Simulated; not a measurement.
Level of theory: DFT PBE, scalar-relativistic, plane waves, PAW. All cells share a 420 eV cutoff and Γ-centred k meshes spaced at most about 0.3 Å⁻¹ (2π included). No spin polarisation.

These are static total energies at zero pressure.

Compare these two cells of CsPbF₃, each relaxed at this level.

1.

```cif
data_structure
_symmetry_space_group_name_H-M 'Pm-3m'
_symmetry_Int_Tables_number 221
_cell_length_a 4.9048
_cell_length_b 4.9048
_cell_length_c 4.9048
_cell_angle_alpha 90.000
_cell_angle_beta 90.000
_cell_angle_gamma 90.000
_cell_volume 118.00
loop_
_atom_site_label
_atom_site_type_symbol
_atom_site_symmetry_multiplicity
_atom_site_Wyckoff_symbol
_atom_site_fract_x
_atom_site_fract_y
_atom_site_fract_z
_atom_site_occupancy
Cs1 Cs 1 b 0.50000 0.50000 0.50000 1
Pb1 Pb 1 a 0.00000 0.00000 0.00000 1
F1 F 3 d 0.50000 0.00000 0.00000 1
```

2.

```cif
data_structure
_symmetry_space_group_name_H-M 'I4mm'
_symmetry_Int_Tables_number 107
_cell_length_a 4.7508
_cell_length_b 4.7508
_cell_length_c 14.0697
_cell_angle_alpha 90.000
_cell_angle_beta 90.000
_cell_angle_gamma 90.000
_cell_volume 317.56
loop_
_atom_site_label
_atom_site_type_symbol
_atom_site_symmetry_multiplicity
_atom_site_Wyckoff_symbol
_atom_site_fract_x
_atom_site_fract_y
_atom_site_fract_z
_atom_site_occupancy
Cs1 Cs 2 a 0.00000 0.00000 0.10927 1
Pb1 Pb 2 a 0.00000 0.00000 0.44394 1
F1 F 4 b 0.00000 0.50000 0.47238 1
F2 F 2 a 0.50000 0.50000 0.10066 1
```

Question: Which is lower in energy, and by how much?

Answer: Cell 1 is lower, by 40 meV/atom. Cell 1 has the cubic perovskite type, space group Pm-3m (No. 221), 23.6 Å³/atom and a gap of 2.96 eV on its mesh; cell 2 has space group I4mm (No. 107), 31.8 Å³/atom and a gap of 3.78 eV. Counting F atoms around Cs and Pb (those within 1.25 times the shortest such distance or 1.15 times the sum of covalent radii; a plus sign parts nearer from farther groups; the shortest distance is added where it is long for a bond), cell 1 has Cs 12, Pb 6 from 2.5 Å and cell 2 has Cs 4+4, Pb 1+4. The denser one is the lower, and pressure would at first widen the difference. Origin: cell 1, reached from a cell as deposited in COD, among other starts; cell 2, invented. The lowest form computed isn't among them: it has space group R3c (No. 161), 23.3 Å³/atom, is reached from a Materials Project cell and lies 5 meV/atom below the best shown.

Spin–orbit coupling, which can matter for Pb, is left out. Kohn–Sham gaps at this level usually fall short of measured ones. The missing spin–orbit coupling can work the other way here. Cells relaxed within their symmetry can be saddle points. Some candidate types were left out of the draw beforehand, so a known form may be missing.
